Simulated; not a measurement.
SbO2 (C2/c) from a database structure, relaxed with r2SCAN. Space group C2/c (No. 15), monoclinic; a = 12.125 Å, b = 4.864 Å, c = 5.405 Å, β = 104.2° in the conventional setting, 12.88 Å³ an atom. Sb is surrounded by 4 O at 2.03–2.21 Å; Sb is surrounded by 6 O at 1.97–2.02 Å; O is surrounded by 3 Sb at 2.02–2.21 Å; O is surrounded by 2 Sb at 1.97 Å.

The questions ask for values computed with an electronic-structure code on this geometry. The values are computed, non-magnetic, and not measurements.

**Question.** Is there a gap with r2SCAN, and of what kind?

**Answer.** r2SCAN gives an indirect gap of 2.82 eV, from k = (0.094, 0.094, 0.115) to k = (0.307, 0.307, 0.031); the least direct gap is 2.93 eV at k = (0.094, 0.094, 0.115).

**Question.** What does PBE+SOC give for the gap (6×6×6 mesh)?

**Answer.** With PBE+SOC the valence top lies at k = (0.094, 0.094, 0.115) and the conduction bottom at k = (0.307, 0.307, 0.031), 2.36 eV higher; the smallest vertical gap, at k = (0.094, 0.094, 0.115), is 2.46 eV. The gap differs by -0.46 eV from r2SCAN's.

**Question.** Estimate the gap with PBE0 on 4×4×4.

**Answer.** The PBE0 gap is indirect, 4.23 eV (k = (0.094, 0.094, 0.115) to k = (0.307, 0.307, 0.031)), below the direct gap of 4.35 eV at k = (0.094, 0.094, 0.115). The gap differs by +1.41 eV from r2SCAN's.

**Question.** What do these levels agree on?

**Answer.** Among these functionals the gap stays indirect.

Only the levels marked +SOC include spin-orbit coupling.

Where an edge lies off the special points, it is a point of the mesh or the k point where a search put PBE's edge or least direct gap, reused for the other functionals, whose own edges may lie a little apart.

Coordinates of k points refer to the reciprocal vectors of the primitive cell of the runs.

The meshes of the hybrids are coarse, so their gaps aren't converged to the digits shown.

PBE's own run along the path (2.38 eV) came before the search for the edges and missed one, so it isn't listed.

Run times: 7 timed runs behind this (inputs of 12 atoms) took 20 s to 2.5 min of wall time each (median 81 s), on one NVIDIA H100 GPU, with 2 threads of AMD EPYC 7R13 (Zen 3). For example: PBE band structure, 20 s; r2SCAN single point, 25 s; r2SCAN relaxation, 81 s; PBE0 single point, 2.2 min; PBE relaxation, 2.5 min. Each time covers all that its run computed. The hosts were shared, and the program was a development build.
